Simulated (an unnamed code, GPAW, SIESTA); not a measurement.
# YN: programs and potentials compared

```
Y N
1.0
     0.00000    2.43850    2.43850
     2.43850    0.00000    2.43850
     2.43850    2.43850    0.00000
Y N
1 1
Direct
  0.00000 0.00000 0.00000
  0.50000 0.50000 0.50000
```

Alike in all runs: task band structure; functional PBEsol; k mesh 9 × 9 × 9; occupations fermi-dirac, width 0.05 eV; no spin polarisation; no spin-orbit coupling. Pressure is positive in compression and, in plane waves, holds the error of the finite cutoff.

```tsv
program and potentials	plane-wave cutoff (eV)	notes	pressure (GPa)
SIESTA, files PseudoDojo sr-pbesol-0.4.1-standard, DZP (energy shift 0.003 Ry; two zetas on semicore shells)	-	atomic basis	-0.43
GPAW, PAW data sets generated for this functional	800	-	-3.22
unnamed code, all-electron LAPW, scalar-relativistic	-	-	-2.08
```

The pressure spans -3.22 (GPAW, PAW data sets generated for this functional) to -0.43 GPa (SIESTA, files PseudoDojo sr-pbesol-0.4.1-standard, DZP (energy shift 0.003 Ry; two zetas on semicore shells)), with all-electron results at -2.08. Rows in atomic bases carry the error of their basis and grid, which can be large.

The functional is the same throughout but for its coding, so the spread measures potentials, basis and numerics; runs on potential files found faulty are left out.

Wall-clock times with 2 atoms in the input: PBEsol band structure in the unnamed code, 11 s on one thread of AMD EPYC 7R43 (Zen 3). The hosts were shared, and the unnamed code was a development build.
